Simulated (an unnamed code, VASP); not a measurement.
## Al: VASP beside the unnamed code

INCAR

```
SYSTEM = Al
PREC     = Accurate       ! precision mode
ENCUT    = 520            ! plane-wave cutoff, eV
EDIFF    = 1E-7           ! SCF threshold, eV
ISMEAR   = -5             ! smearing method
SIGMA    = 0.05           ! smearing width, eV
LREAL    = .FALSE.        ! projectors in reciprocal space
LASPH    = .TRUE.         ! aspherical terms in the spheres
NELM     = 80             ! most SCF steps
ALGO     = Normal         ! electronic algorithm
ISIF     = 2              ! what is computed and relaxed
LWAVE    = .FALSE.        ! write WAVECAR
LCHARG   = .FALSE.        ! write CHGCAR
GGA      = RP             ! functional
IVDW     = 12             ! dispersion correction
NBANDS   = 8              ! bands
```

File KPOINTS:

```
regular mesh
0
G
  11 11 11
  0 0 0
```

POSCAR

```
Al
1.0
    0.0000000000      2.0382146954      2.0382146954
    2.0382146954      0.0000000000      2.0382146954
    2.0382146954      2.0382146954      0.0000000000
Al
1
Direct
    0.0000000000      0.0000000000      0.0000000000
```

The input input.yaml:

```yaml
crystal:
  lattice:
    - [0.0, 2.0382146954, 2.0382146954]
    - [2.0382146954, 0.0, 2.0382146954]
    - [2.0382146954, 2.0382146954, 0.0]
  atoms:
    - { symbol: Al, position: [0.0, 0.0, 0.0] }
hamiltonian:
  xc: rpbe
  pseudopotentials: { kind: paw }
  dispersion: d3bj
kpoints:
  mp_grid: { grid: [11, 11, 11] }
scf:
  occupations: { method: tetrahedron }
output:
  forces: true
  stress: true
```

Alike in both runs: task single point; functional RPBE; dispersion D3(BJ); k mesh 11 × 11 × 11; occupations tetrahedron; no spin polarisation.

|  | VASP | unnamed code |
| --- | --- | --- |
| version | VASP 6.6.1 | unnamed code |
| potentials or method | VASP PAW PBE potentials, release 64 (Al) | unnamed-code PAW |
| plane-wave cutoff (eV) | 520 | 420 |
| valence electrons in the cell | 3 | 3 |

|  | VASP | unnamed code | unnamed code less VASP |
| --- | --- | --- | --- |
| gap on the k mesh at the Fermi level (eV) | none | none | - |
| pressure (GPa) | -20.8 | -20.6 | +0.19 |
| dispersion energy (meV/atom) | -1719.2 | -1719.2 | -0.07 |

A gap of «none» marks a metal or a gap that the smearing closes.

Caveats: pairwise dispersion overbinds metals, which lowers pressure and volume; so large a pressure means that the cell lies far from this level's equilibrium, or that cutoff or potentials fall short (VASP); the potentials were made for another functional, which shifts forces and pressure (VASP); tetrahedron occupations give inexact forces and stress in metals (VASP); the PAW data sets come from PBE, with cores solved anew for the run's functional, which leaves a small shift of forces and pressure (unnamed code); with tetrahedron occupations forces and stress needn't match the slope of the energy (unnamed code).

How long it took:

- unnamed code: 0.39 s of wall time on 2 threads of an Arm Neoverse V1, started by `dft run input.yaml --threads 2 --pin off --max-ram 5632MiB --backend cpu --events-out ev --progress --plain --runs-dir out`.

Each run was timed once on a shared host, so it is rough. A time includes anything else that the run computed. The unnamed code was a development build. These times show the scale of the cost.
